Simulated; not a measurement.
## Calculated Zn-67 nuclear quadrupole resonance for Zn4Si2H2O9

Cell: a Materials Project structure (computed, not necessarily an observed phase), atoms as given.

Space group Cm (No. 8); a = 9.7353, b = 11.0101, c = 5.2001 Å, β = 122.03°.

| site | Wyckoff | site symmetry | x | y | z |
| --- | --- | --- | --- | --- | --- |
| Zn1 | 4b | 1 | 0.2118 | 0.1566 | 0.2113 |
| Zn2 | 4b | 1 | 0.7933 | 0.8392 | 0.8000 |
| Si | 4b | 1 | 0.5014 | 0.6432 | 0.4945 |
| H7 | 2a | m | 0.4339 | 0.0000 | 0.4062 |
| H8 | 2a | m | 0.6723 | 0.0000 | 0.4195 |
| O9 | 4b | 1 | 0.5024 | 0.6602 | 0.8082 |
| O11 | 4b | 1 | 0.6626 | 0.7049 | 0.5244 |
| O12 | 4b | 1 | 0.3345 | 0.2993 | 0.2051 |
| O15 | 2a | m | 0.3158 | 0.0000 | 0.2678 |
| O16 | 2a | m | 0.6871 | 0.0000 | 0.6210 |
| O17 | 2a | m | 0.9996 | 0.0000 | 0.4038 |

One atom of each set is listed; the run and its k-mesh use a cell of 17 atoms with edges of 7.35, 7.35, 5.20 Å.

The numbers come from a DFT calculation (r2SCAN, plane waves and PAW, scalar-relativistic, 500 eV cutoff, Γ-centred 3×3×5 k-points, Fermi–Dirac smearing 0.02 eV).

Zn-67: I = 5/2, Q = 122.0 mb (year-2017 value). Static lattice, zero field.

**Question.** At which frequencies do the Zn-67 NQR lines lie?

**Answer.** For I = 5/2 and η = 0 the lines are 3|C_Q|/20 and twice that; η pulls their ratio below 2.

```csv
site,atoms,V_zz (10²¹ V/m²),C_Q (MHz),η,line frequencies (MHz)
Zn1,2,-3.88,-11.5,0.27,"1.85, 3.39"
Zn2,2,-2.06,-6.09,0.63,"1.25, 1.71"
```

At this cell the principal stresses reach 5 GPa in size with r2SCAN, which can matter for small gradients. The largest force is 0.7 eV/Å, so the atoms aren't at the calculated equilibrium and relaxing them would move these values. With these PAW files V_zz is typically within 2 to 3 % of all-electron values, but misses above 10 % occur on Zn.

Run time: the run behind this (17 atoms in its input) took 47 s of wall time on one thread of Intel Xeon 6975P-C (Granite Rapids). Launch command: `dft run input.yaml --threads 1 --pin off --max-ram 2560MiB --backend cpu --events-out ev --progress --plain --runs-dir out`. The host was shared, so the time is rough. The program was a development build.
